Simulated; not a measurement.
BI3: gradients before and after relaxing the atoms

Start: a COD entry, taken as it stands.

```cif
data_BI3
_symmetry_space_group_name_H-M 'P6_3/m'
_symmetry_Int_Tables_number 176
_cell_length_a 6.9909
_cell_length_b 6.9909
_cell_length_c 7.3642
_cell_angle_alpha 90.000
_cell_angle_beta 90.000
_cell_angle_gamma 120.000
loop_
_atom_site_label
_atom_site_type_symbol
_atom_site_symmetry_multiplicity
_atom_site_Wyckoff_symbol
_atom_site_fract_x
_atom_site_fract_y
_atom_site_fract_z
B B 2 c 0.3333 0.6667 0.2500
I I 6 h 0.0393 0.3570 0.2500
```

One atom of each set is listed.

All values are calculated (DFT, PBE, plane waves and PAW, scalar-relativistic, 420 eV cutoff, Γ-centred 5×5×4 k-points, Fermi–Dirac smearing 0.02 eV), not measured.

The largest force at the start is 0.19 eV/Å. Relaxing the ions at fixed cell moves them by 0.026 Å at most (atom 8, I) and 0.022 Å rms. End positions:

B (0.3333, 0.6667, 0.2500)
I (0.0398, 0.3536, 0.2500)

```csv
site,moved (Å),first shell before,first shell after,V_zz before (10²¹ V/m²),η before
B,0.000,3 I at 2.11 Å,3 I at 2.12 Å,2.00,0.00
I,0.026,1 B at 2.11 Å,1 B at 2.12 Å,69.3,0.51
```

Problem. How do the gradients change?

Solution. 

```
site  V_zz after  η after  change of V_zz
   B        2.00     0.00            0.00
   I        70.4     0.49           +1.09
```

The largest change of V_zz is on I, from 69.3 to 70.4. In per cent, |V_zz| changes by 0 on B, +2 on I (all sites that start above 0.5).

Without spin–orbit coupling the gradients at and beside I can be off by some per cent, at some sites by more.

Timing: of two timed runs behind this (inputs of 8 atoms), the shorter took 7.5 s of wall time and the longer 15 s, on 4 threads of Intel Xeon Platinum 8375C (Ice Lake). Launch command: `dft run input.yaml --threads 4 --pin off --max-ram 10240MiB --backend cpu --events-out ev --progress --plain --runs-dir out`. The hosts were shared, so the times are rough. The program was a development build.
